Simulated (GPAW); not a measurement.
**PbO (Litharge) in GPAW: the effect of kernel**

PbO (Litharge):

```
CELL_PARAMETERS angstrom
3.99000 0.00000 0.00000
0.00000 3.99000 0.00000
0.00000 0.00000 5.01000
ATOMIC_POSITIONS crystal
Pb 0.50000 0.00000 0.76000
Pb 0.00000 0.50000 0.24000
O 0.50000 0.50000 0.00000
O 0.00000 0.00000 0.00000
```

Alike in all runs:

```yaml
Program: GPAW 26.7.0
Task: dielectric tensor
Functional: PBE
Potentials_or_basis: GPAW PAW data sets (gpaw-data 1.2.1)
Cutoff: 550 eV
Basis: pw
k_mesh: 6 × 6 × 5
Occupations: fermi-dirac, width 0.001 eV
Spin: no spin polarisation
```

**Question.** One run gave: dielectric constant 6.79 mean. Which kernel did it use?
A. Bootstrap
B. LR0.3
C. LR0.2
D. LR0.1

**Answer.** C.

```csv
kernel,dielectric constant (mean)
Bootstrap,7.07
LR0.1,6.53
LR0.2,6.79
LR0.3,7.08
```

Caveats: the long-wavelength limit can be off by a per cent or two.

Cost: 4 timed runs behind this (inputs of 4 atoms) took 2.9 to 5.8 min of wall time each, on one thread of Arm Neoverse V2 or Intel Xeon at 2.5 GHz (Skylake/Cascade Lake). The hosts were shared with other jobs, which can slow a run.
